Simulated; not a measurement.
TiPd:

```
Pd Ti
1.0
     3.18000    0.00000    0.00000
     0.00000    3.18000    0.00000
     0.00000    0.00000    3.18000
Pd Ti
1 1
Direct
  0.00000 0.00000 0.00000
  0.50000 0.50000 0.50000
```

A run of the program on this cell left the log below. Logs are shortened: lines on timing, memory, paths and dates and some standing lists are left out, and cuts for length are marked.

```text
Warning: RAYON_NUM_THREADS=2 ignored (pool sized by the plan → 2); use --threads N
Engine: dft, x86_64-unknown-linux-gnu
Pseudopotentials: kind: paw
Pseudopotential: Pd, paw, valence charge 18, recommended cutoff 420 eV (normal), Pd.paw
Pseudopotential: Ti, paw, valence charge 12, recommended cutoff 420 eV (normal), Ti.paw
Functional definition: PBEsol
  exchange = pbesol_x
  correlation = pbesol_c
Crystal: 2 atoms, lattice volume = 32.157 Å³
Basis set: ecut = 420 eV, 619 PW (Γ), exchange–correlation on 48×48×48 points (8 copies of the dense FFT grid, shifted against one another)
Bands: 19, of which v1, the nominal top of the filled ones, is band 15 counted from 1 (14 counted from 0)
Symmetry: 48 space group operations
Space group: Pm-3m (ITA 221), of the structure as read, at distance tolerance 3.2e-5 Å
k-points: 35 of 512
Non-local potential: Pd, projectors of the file, l = 0: 2, l = 1: 2, l = 2: 2, l = 3: 1
Non-local potential: Ti, projectors of the file, l = 0: 3, l = 1: 2, l = 2: 3, l = 3: 1
PAW form: soft (Blöchl's): semilocal exchange-correlation on the pseudo side does not see the compensation charge
PAW frozen core: Pd, regenerated for the run's functional, and the local potential with it (the file was generated under x = pbe(κ = 0.804, μ = 0.2195149727645171), c = pbe(β = 0.06672455060314922))
PAW frozen core: Ti, regenerated for the run's functional, and the local potential with it (the file was generated under x = pbe(κ = 0.804, μ = 0.2195149727645171), c = pbe(β = 0.06672455060314922))
PAW one-centre angular grid: Pd, 590 points (default); XC on 64 Gauss nodes
PAW one-centre angular grid: Ti, 590 points (default); XC on 64 Gauss nodes
Initial density: superposition of atomic densities (neutral atoms: chi_scale 0, normalization atom), corrected by the library's trained network
Initial wavefunctions: pseudopotential atomic-orbital guess
Functional: x = pbesol(κ = 0.804, μ = 0.12345679012345678), c = pbesol(β = 0.046)
SCF iter   1: F=—  HF=-9381.486594 eV  |F-HF|=—  |Δ(HF+E_count)|=         —  Δρ=9.73e-3  dr2=2.88e-2  ethr=1.77e-3  ⟨swp⟩=4.9  Hψ=2682  notcnv=0
preconditioner: auto → none  [metal: Δε(μ)=0.054 eV  Ē_g=4.539 eV  σ=0.050 eV  W_gap=0.26  n_scr=6 (ndim 8)  ℏωp=24.5 eV  f_vac=0.000  D(μ)=3.49/eV (n_scr^D=56)  sad-step TF]
SCF iter   2: F=—  HF=-9381.480728 eV  |F-HF|=—  |Δ(HF+E_count)|=   5.87e-3  Δρ=3.76e-3  dr2=4.45e-3  ethr=9.60e-5  ⟨swp⟩=2.5  Hψ=1206  notcnv=0
SCF iter   3: F=—  HF=-9381.479477 eV  |F-HF|=—  |Δ(HF+E_count)|=   1.25e-3  Δρ=4.07e-4  dr2=4.11e-5  ethr=1.48e-5  ⟨swp⟩=2.0  Hψ=1032  notcnv=0
[... 71 lines left out ...]
Free energy (F): -9381.463766 eV
Harris-Foulkes:  -9381.463766 eV  (|F-HF|=1.82e-12)
Internal energy: -9381.435274 eV  (E = F + TS)
E sigma→0 (E₀):  -9381.449520 eV
Entropy (-TS):   -0.028492 eV (-14.246 meV/atom)
Fermi energy:    18.917760 eV
--- Per-component energies (eV) ---
  E_band       = -275.079649
  E_kinetic    = 789.799699
  E_local      = -2562.488131  (includes V_loc(G=0)·N_el)
  E_nonlocal   = 225.862992
  E_hartree    = 1053.579483
  E_xc         = -266.962865
  E_vxc        = -336.097754  (∫ρ·V_xc dr)
  E_paw        = -4706.516496  (= ΣΔE_a)
  E_vpaw       = -499.315759  (= ΣTr[D̂ρ^β])
  E_aug_tail   = 0.000339  (compensation charges beyond the density's cutoff)
  E_ewald      = -3915.152204
  E_core_change = 0.441908  (= ΣΔE_core)
  E_smearing   = -0.028492  (= −TS)
  E_closure    = 0.000000  (closes the sum)
  Σ components = -9381.463766   (vs F -9381.463766, Δ=0.00e0)
--- Forces (eV/Å), atoms counted from 1 ---
  atom   1  Pd     0.00000000     0.00000000    -0.00000000
  atom   2  Ti     0.00000000     0.00000000     0.00000000
  max |Σ_I F_I| component: 1.58e-30 eV/Å
--- Stress (GPa, compression-positive) ---
       10.031093       0.000000      -0.000000
        0.000000      10.031093      -0.000000
       -0.000000      -0.000000      10.031093
  P = ⅓ Tr σ = 10.0311 GPa (100.311 kbar)
--- Band table (eV; the first three rows and the last of 35) ---
  k-point 0: bands = ["-66.4234", "-38.1833", "-32.1409", "-32.1409", "-32.1409", "-14.4380", "-14.4380", "-14.4380", "11.0973", "13.1377", "13.1377", "15.5943", "15.5943", "15.5943", "19.4436", "19.4436", "21.3723", "21.3723", "21.3723"]
  k-point 1: bands = ["-66.4228", "-38.1810", "-32.1490", "-32.1399", "-32.1399", "-14.4732", "-14.4366", "-14.4366", "11.4033", "13.2544", "13.3290", "15.5417", "15.5417", "15.6539", "19.2419", "19.5121", "20.9505", "20.9505", "21.2708"]
  k-point 2: bands = ["-66.4214", "-38.1754", "-32.1684", "-32.1376", "-32.1376", "-14.5574", "-14.4333", "-14.4333", "12.2349", "13.5699", "13.8436", "15.4207", "15.4207", "15.8064", "18.7230", "19.5720", "20.1558", "20.1558", "21.0184"]
  k-point 34: bands = ["-66.4118", "-38.1194", "-32.1927", "-32.1927", "-32.1927", "-14.6237", "-14.6237", "-14.6237", "14.1150", "14.1150", "14.1150", "16.9041", "16.9041", "16.9848", "16.9848", "16.9848", "21.5817", "21.5817", "26.3356"]
--- Relaxed structure (5 steps of the walk, 5 accepted, 1 SCFs on fresh bases) ---
  F+E_penalty+E_count = -9381.46376621 eV   max|allowed force component| = 4.930e-31 eV/Å   (the final SCF, on the basis selected at the relaxed cell)
  cell:  # Å, volume = 29.1886 Å³
    - [3.0789613821514847, 6.138901697734314e-34, -1.0251564599811223e-33]
    - [-4.132724672330942e-34, 3.0789613821514847, 3.851859888774472e-34]
    - [-1.0251564599811223e-33, 3.851859888774472e-34, 3.0789613821514847]
  atoms:
    - { symbol: Pd, position: [-4.575661815420849e-38, -1.2617465568594022e-36, 4.3033192816578746e-49] }
    - { symbol: Ti, position: [0.5, 0.5, 0.5] }
```

Question: What input gives this log?

Answer: Relaxation of cell and atoms with PBEsol, no spin polarisation. The files as run (others can give the same):

input.yaml
```yaml
crystal:
  lattice:
    - [3.18, 0.0, 0.0]
    - [0.0, 3.18, 0.0]
    - [0.0, 0.0, 3.18]
  atoms:
    - { symbol: Pd, position: [0.0, 0.0, 0.0] }
    - { symbol: Ti, position: [0.5, 0.5, 0.5] }
hamiltonian:
  xc: pbesol
  pseudopotentials: { kind: paw }
kpoints:
  mp_grid: { grid: [8, 8, 8] }
scf:
  occupations: { method: fermi_dirac, width: 0.05 }
output:
  forces: true
  stress: true
  eigenvalues: true
  write_density: true
  write_potential: true
  elf: true
  volumetric_format: npy
relax:
  f_tol: 0.01
  max_steps: 40
  cell: { stress_tol: 0.05, p_target: 10.0 }
```

Potentials or basis: built-in PAW.
The run is started by
```console
$ dft run input.yaml --threads 2 --pin off --max-ram 5632MiB --backend cpu --events-out ev --progress --plain --runs-dir out
```

Caveat: the plane-wave basis is chosen anew once the cell has moved, so the energies of steps on either side of that aren't comparable; the PAW data sets come from PBE, with cores solved anew for the run's functional, which leaves a small shift of forces and pressure.

Run time: the PBEsol cell relaxation behind this (2 atoms in its input) took 4.9 s of wall time on 2 threads of AMD EPYC 7R13 (Zen 3), with a peak memory of 0.37 GiB. The host was shared with other jobs. The program was a development build.
